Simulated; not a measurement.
Write the native input for the program that does the following.

- Task: phonons
- Functional: PBEsol
- Potentials or basis: built-in PAW
- Cutoff: 420 eV (not typed: the program's choice for these potentials)
- k mesh: 8 × 8 × 8
- Occupations: fermi-dirac, width 0.05 eV
- Spin: no spin polarisation

CaF3:

```
CELL_PARAMETERS angstrom
-1.89941 1.89941 3.22268
1.89941 -1.89941 3.22268
1.89941 1.89941 -3.22268
ATOMIC_POSITIONS crystal
Ca 0.00000 0.00000 0.00000
F 0.50000 0.50000 0.00000
F 0.25000 0.75000 0.50000
F 0.75000 0.25000 0.50000
```

The cell comes from a database or a generator and needn't be the stable form of this composition.

These files were run (other wordings do the same):

input.yaml

```yaml
crystal:
  lattice:
    - [-1.899407, 1.899407, 3.222683]
    - [1.899407, -1.899407, 3.222683]
    - [1.899407, 1.899407, -3.222683]
  atoms:
    - { symbol: Ca, position: [0.0, 0.0, 0.0] }
    - { symbol: F, position: [0.5, 0.5, 0.0] }
    - { symbol: F, position: [0.25, 0.75, 0.5] }
    - { symbol: F, position: [0.75, 0.25, 0.5] }
hamiltonian:
  xc: pbesol
  pseudopotentials: { kind: paw }
kpoints:
  mp_grid: { grid: [8, 8, 8] }
scf:
  occupations: { method: fermi_dirac, width: 0.05 }
phonons:
  method: dfpt
```

Potentials or basis: built-in PAW.

Run with:

```console
$ dft run input.yaml --threads 2 --pin off --max-ram 5632MiB --backend cpu --events-out ev --progress --plain --runs-dir out
```

Results of the run:

```json
{
  "Band gap on the k mesh": "none (metal or under the smearing width)",
  "Highest phonon frequency at Γ": "275 cm⁻¹",
  "Most unstable mode": "158i cm⁻¹"
}
```

Caveat: some modes are imaginary; an odd number of electrons without spin polarisation forces a metal; a magnetic or distorted state may lie lower.

Wall time 43 s on 2 threads of Arm Neoverse V1, with other jobs on the host, peak memory 0.54 GiB.
